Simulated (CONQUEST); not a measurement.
WC (Qusongite):

```
W C
1.0
     2.83660    0.00000    0.00000
     0.00000    2.90650    0.00000
     0.00000    0.00000    5.03421
W C
2 2
Direct
  0.00000 0.00000 0.00000
  0.00000 0.50000 0.50000
  0.50000 0.00000 0.66667
  0.50000 0.50000 0.16667
```

```yaml
Program: CONQUEST 1.3
Task: single point
Functional: PBEsol
Potentials_or_basis: PseudoDojo NC PBEsol, DZP, grid cutoff 120 Ha
k_mesh: 9 × 9 × 5
Occupations: fermi-dirac, width 0.05 eV
Spin: no spin polarisation
```

On this cell: pressure 3.6 GPa; largest force 0.005 eV/Å; band gap on the k mesh none (metal or under the smearing width).

The same run follows on a disturbed copy (atoms moved at random, drawn with an rms of 0.05 Å):

```
W C
1.0
     2.83660    0.00000    0.00000
     0.00000    2.90650    0.00000
     0.00000    0.00000    5.03421
W C
2 2
Cartesian
  0.0552 0.0108 5.0192
  0.0552 1.4640 2.5021
  1.4749 1.4062 0.8002
  1.4749 2.8594 3.3173
```

Q: What does the disturbed cell give?

A: The energy (extrapolated to zero smearing) moves by +16.9 meV/atom; pressure 4.5 GPa; largest force 1.101 eV/Å; band gap on the k mesh none (metal or under the smearing width).

Forces in eV/Å, atoms in the order of the input:
```
W    0.024 -1.006 -0.448
W    0.024 -1.006 -0.448
C   -0.024  1.006  0.448
C   -0.024  1.006  0.448
```

Stress tensor (GPa, compression positive):
```
 4.80 -0.08  0.02
-0.08  5.68  2.87
 0.02  2.87  2.89
```

Caveats: the box holds several primitive cells, so bands are folded and the points are those of the box's own zone; the basis of atomic orbitals isn't converged, which shifts pressures, moduli and gaps.

Time and hardware: of two timed runs behind this (PBEsol single point), the shorter took 2.2 min of wall time and the longer 2.3 min, on one thread of Intel Xeon Platinum 8488C (Sapphire Rapids). Launch command: `OMP_NUM_THREADS=1 Conquest`. The hosts were shared, so the times are rough.
